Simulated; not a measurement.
The system is MnGa4.

```
Ga Mn
1.0
    -2.77186    2.77186    2.77186
     2.77186   -2.77186    2.77186
     2.77186    2.77186   -2.77186
Ga Mn
4 1
Direct
  0.50000 0.50000 0.50000
  0.50000 0.00000 0.00000
  0.00000 0.50000 0.00000
  0.00000 0.00000 0.50000
  0.00000 0.00000 0.00000
```

The cell is a database's computed one.

Alike in all runs: program unnamed; functional PBEsol; potentials or basis built-in PAW; cutoff 420 eV (not typed: the program's choice for these potentials); k mesh 7 × 7 × 7; occupations fermi-dirac, width 0.05 eV.

Starts and where they ended:

```tsv
start	free energy over the lowest (meV/atom)	net moment (μB)	site or absolute moments (μB)	gap
collinear spin, random start of up to 4.03 μB	0.0	-0.55	Ga +0.01; Mn -0.59	none (metal or under the smearing width)
collinear spin, ferromagnetic start of up to 5.5 μB	0.0	0.55	Ga -0.01; Mn +0.59	none (metal or under the smearing width)
collinear spin, ferromagnetic start of up to 4 μB	0.0	0.55	Ga -0.01; Mn +0.59	none (metal or under the smearing width)
no spin polarisation	4.5	-	-	none (metal or under the smearing width)
```

Allowing spin polarisation gains 4 meV/atom. A still lower state may exist.

Caveats: the moment fell far below its start of 5.5 μB, so a state of higher moment may lie lower in energy (some runs); the starting moments weren't kept (some runs); the moment fell far below its start of 4.03 μB, so a state of higher moment may lie lower in energy (some runs); the moment fell far below its start of 4 μB, so a state of higher moment may lie lower in energy (some runs).

Timing: 4 timed runs behind this (PBEsol single point; inputs of 5 atoms) took 4.9 to 15 s of wall time each, on one thread of Intel Xeon at 2.3 GHz. Launch command: `dft run input.yaml --threads 1 --pin off --max-ram 3584MiB --backend cpu --events-out ev --progress --plain --runs-dir out`. The hosts were shared with other jobs. The program was a development build.
